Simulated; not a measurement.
LDA, PBE, PBEsol and r²SCAN on Tc

```yaml
crystal:
  lattice:
    - [2.74000, 0.00000, 0.00000]
    - [-1.37000, 2.37291, 0.00000]
    - [0.00000, 0.00000, 4.39800]
  atoms:
    - { symbol: Tc, position: [0.33333, 0.66667, 0.25000] }
    - { symbol: Tc, position: [0.66667, 0.33333, 0.75000] }
```

Atom numbers follow the list: Tc1, Tc2.

Conventional cell: a = 2.740 Å, b = 2.740 Å, c = 4.398 Å, α = 90.00°, β = 90.00°, γ = 120.00°. Tc (atom 1) is surrounded by 12 Tc at 2.71 to 2.74 Å.

The cell is COD entry 1541062, as deposited and not checked against the literature; nothing was relaxed.

One fixed cell is solved with several functionals by full-potential LAPW, scalar-relativistically. A positive pressure means that the functional wants a larger cell.

The runs use a Γ-centred 17×17×9 k mesh, Fermi–Dirac smearing of 0.08 eV, basis error target 1 meV/atom, no spin polarisation.

```csv
setting,P (GPa),"lowest level at Γ above −25 eV, from the valence-band top or, without a gap, the Fermi level (eV)"
PBE,3.11,-7.30
LDA,-11.68,-7.34
PBEsol,-6.36,-7.35
r²SCAN,-1.92,-7.68
```

Run times: 4 timed runs behind this (inputs of 2 atoms) took 47 to 67 s of wall time each, on one thread of Arm Neoverse V1 or Arm Neoverse V2. Launch command: `dft run input.yaml --threads 1 --pin off --max-ram 2048MiB --backend cpu --events-out ev --progress --plain --runs-dir out`. The hosts were shared with other jobs. The program was a development build.
